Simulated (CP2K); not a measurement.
# ZrC in CP2K: convergence with k mesh

Input of the first run (k mesh 3 × 3 × 3); the others differ in this setting and in those tied to it:

File zrc_converge.inp:

```
&GLOBAL
  PROJECT zrc_converge
  RUN_TYPE ENERGY_FORCE
  PRINT_LEVEL LOW
&END GLOBAL
&FORCE_EVAL
  METHOD QS
  STRESS_TENSOR ANALYTICAL
  &DFT
    BASIS_SET_FILE_NAME BASIS_MOLOPT_UZH
    POTENTIAL_FILE_NAME POTENTIAL_UZH
    &MGRID
      CUTOFF 450
      REL_CUTOFF 60
      NGRIDS 5
    &END MGRID
    &QS
      METHOD GPW
      EPS_DEFAULT 1.0E-9
    &END QS
    &KPOINTS
      SCHEME MONKHORST-PACK 3 3 3
      GAMMA_CENTERED T
      SYMMETRY T
      SYMMETRY_BACKEND SPGLIB
    &END KPOINTS
    &SCF
      SCF_GUESS ATOMIC
      EPS_SCF 1.0E-6
      MAX_SCF 100
      ADDED_MOS 13
      CHOLESKY OFF
      EPS_EIGVAL 1.0E-7
      &DIAGONALIZATION ON
        ALGORITHM STANDARD
      &END DIAGONALIZATION
      &MIXING ON
        METHOD BROYDEN_MIXING
        ALPHA 0.4
        BETA 1.5
        NBUFFER 8
      &END MIXING
      &SMEAR ON
        METHOD FERMI_DIRAC
        ELECTRONIC_TEMPERATURE 580.23
      &END SMEAR
    &END SCF
    &XC
      &XC_FUNCTIONAL
        &GGA_X_PBE
        &END GGA_X_PBE
        &GGA_C_PBE
        &END GGA_C_PBE
      &END XC_FUNCTIONAL
    &END XC
    &PRINT
      &KPOINTS ON
      &END KPOINTS
      &MULLIKEN ON
      &END MULLIKEN
      &MO ON
        ENERGIES T
        OCCUPATION_NUMBERS T
        &EACH
          QS_SCF 0
        &END EACH
        ADD_LAST NUMERIC
      &END MO
    &END PRINT
  &END DFT
  &SUBSYS
    &CELL
      A 3.3446150750 0.0000000000 0.0000000000
      B 1.6723075375 2.8965216208 0.0000000000
      C 1.6723075375 0.9655072069 2.7308667733
      PERIODIC XYZ
    &END CELL
    &COORD
      SCALED
      Zr  0.4767970000 0.5116020000 0.5270190000
      C   -0.0152500000 0.0344570000 -0.0270370000
    &END COORD
    &KIND Zr
      BASIS_SET TZVP-MOLOPT-PBE-GTH-q12
      POTENTIAL GTH-PBE-q12
    &END KIND
    &KIND C
      BASIS_SET TZVP-MOLOPT-PBE-GTH-q4
      POTENTIAL GTH-PBE-q4
    &END KIND
    &PRINT
      &ATOMIC_COORDINATES ON
      &END ATOMIC_COORDINATES
      &CELL ON
      &END CELL
    &END PRINT
  &END SUBSYS
  &PRINT
    &FORCES ON
    &END FORCES
    &STRESS_TENSOR ON
    &END STRESS_TENSOR
  &END PRINT
&END FORCE_EVAL
```

Potentials or basis: POTENTIAL_UZH Zr GTH-PBE-q12, C GTH-PBE-q4; TZVP-MOLOPT-PBE-GTH basis.

Run with:

```bash
$ OMP_NUM_THREADS=1 cp2k.psmp -i zrc_converge.inp -o zrc_converge.out
```

The cell isn't the ideal one: atoms moved at random, drawn with an rms of 0.1 Å.

Hardware: 1 thread of Arm Neoverse N1, on a shared host.

```csv
k mesh,"energy less the tightest run, at zero smearing (meV/atom)",pressure (GPa),largest force (eV/Å),SCF cycles,CPU time (s),peak memory (GiB)
3 × 3 × 3,97.93,1.65,0.674,13,93,0.32
4 × 4 × 4,26.87,0.76,0.764,13,100,0.32
5 × 5 × 5,12.54,0.92,0.789,13,110,0.32
6 × 6 × 6,3.56,0.75,0.899,13,130,0.33
7 × 7 × 7,1.77,0.69,0.908,13,150,0.34
8 × 8 × 8,1.25,0.67,0.900,13,180,0.35
10 × 10 × 10,0.64,0.68,0.884,13,260,0.39
12 × 12 × 12,0.00,0.67,0.881,13,380,0.46
```

Against the tightest run, the energy stays within 1 meV/atom from 10 × 10 × 10 on; the pressure stays within 0.1 GPa from 6 × 6 × 6 on; the largest force stays within 0.005 eV/Å from 10 × 10 × 10 on. Meshes of other sizes hit other points, so gaps and Fermi surfaces needn't settle smoothly. The tightest run that finished is the yardstick and may itself not be fully converged.

Caveat, for the tightest run too: the basis of atomic orbitals isn't converged, which shifts pressures, moduli and gaps.
